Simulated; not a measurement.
# One structure, 3 elements: LiF, LiCl, LiBr

Plane-wave DFT with scalar-relativistic PAW potentials, cutoff 420 eV, Γ-centred meshes chosen by cell and gap, Gaussian smearing with energies taken to zero width. Every cell was relaxed (cell and atoms) in a run of its own, within the symmetry of its start. Functional: PBEsol.

All members share space group P6_3mc and the same sites; only the element on one set of sites changes (F, Cl, Br). Members needn't be the stable form of their composition. Energies over the elements, where given, are against the elements' standard states in the same functional (H₂, N₂, O₂ and halogens uncorrected, Hg as a solid). The first member:

Space group P6_3mc (No. 186). a = 3.093 Å, b = 3.093 Å, c = 4.821 Å, α = 90.00°, β = 90.00°, γ = 120.00°
| atom | site | symmetry | x | y | z |
| --- | --- | --- | --- | --- | --- |
| Li | 2b | 3m. | 0.3333 | 0.6667 | 0.9930 |
| F | 2b | 3m. | 0.3333 | 0.6667 | 0.3820 |

```tsv
compound	V (Å³/atom)	a (Å)	c (Å)	gap on mesh (eV)	energy over elements (eV/atom)
LiF	9.98	3.093	4.821	7.61	-2.937
LiBr	24.49	4.133	6.622	4.83	-1.544
```

Question: Predict the member with Cl.

Answer: V (Å³/atom) 20.13, a (Å) 3.879, c (Å) 6.178, gap on mesh (eV) 5.85, energy over elements (eV/atom) -1.871. Interpolating linearly in period between F and Br would give 17.24 Å³/atom (14.4 % too small) and a gap of 6.22 eV, with -2.240 eV/atom over the elements. Over the whole series the volume grows at each step down the group; the gap narrows; binding against the elements weakens. The p levels of the anion rise down the group and lift the valence band, the usual cause of such narrowing. Less electronegative, larger anions gain less from charge transfer and lattice energy, in line with the weaker binding.

An odd mesh misses points on the zone edge, so a gap read on it can be too wide.

Run times: 7 timed runs behind this took 0.98 to 26 s of wall time each (median 8 s), on 1 to 4 threads of Arm Neoverse V1 (where recorded). Launch command of the longest: `dft run input.yaml --threads 1 --pin off --max-ram 2560MiB --backend cpu --events-out ev --progress --plain --runs-dir out`. Some hosts were shared, and the program was a development build.
